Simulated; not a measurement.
InBi:

```xyz
4
Lattice="4.9589 0.0000 0.0000 0.0000 4.9589 0.0000 0.0000 0.0000 4.8396" Properties=species:S:1:pos:R:3 pbc="T T T"
Bi    2.4794    0.0000    2.9434
Bi    0.0000    2.4794    1.8962
In    2.4794    2.4794    0.0000
In    0.0000    0.0000    0.0000
```

Base run:

* Program: an electronic-structure code
* Functional: RPBE
* Potentials or basis: built-in PAW
* Cutoff: 420 eV (not typed: the program's choice for these potentials)
* k mesh: 6 × 6 × 6
* Occupations: fermi-dirac, width 0.05 eV
* Spin: no spin polarisation

Its results: band gap on the k mesh none (metal or under the smearing width); pressure 3.5 GPa; largest force 0.188 eV/Å.

Question: The run is repeated on the same cell with these changes: functional from RPBE to r2SCAN; cutoff from 420 eV (not typed: the program's choice for these potentials) to 500 eV (not typed: the program's choice for these potentials). What comes out?

Answer: Band gap on the k mesh none (metal or under the smearing width); pressure 0.8 GPa; largest force 0.253 eV/Å.

Caveats: spin-orbit coupling is left out, which moves the levels of the heavy elements; the PAW data sets come from PBE, with cores solved anew for the run's functional, which leaves a small shift of forces and pressure.

Wall time of the runs with 4 atoms in the input: RPBE band structure, 6.9 s; r2SCAN band structure, 14 s. They ran on 2 threads of Intel Xeon Platinum 8581C (Emerald Rapids). Each time covers all that its run computed. The hosts were shared, and the program was a development build.
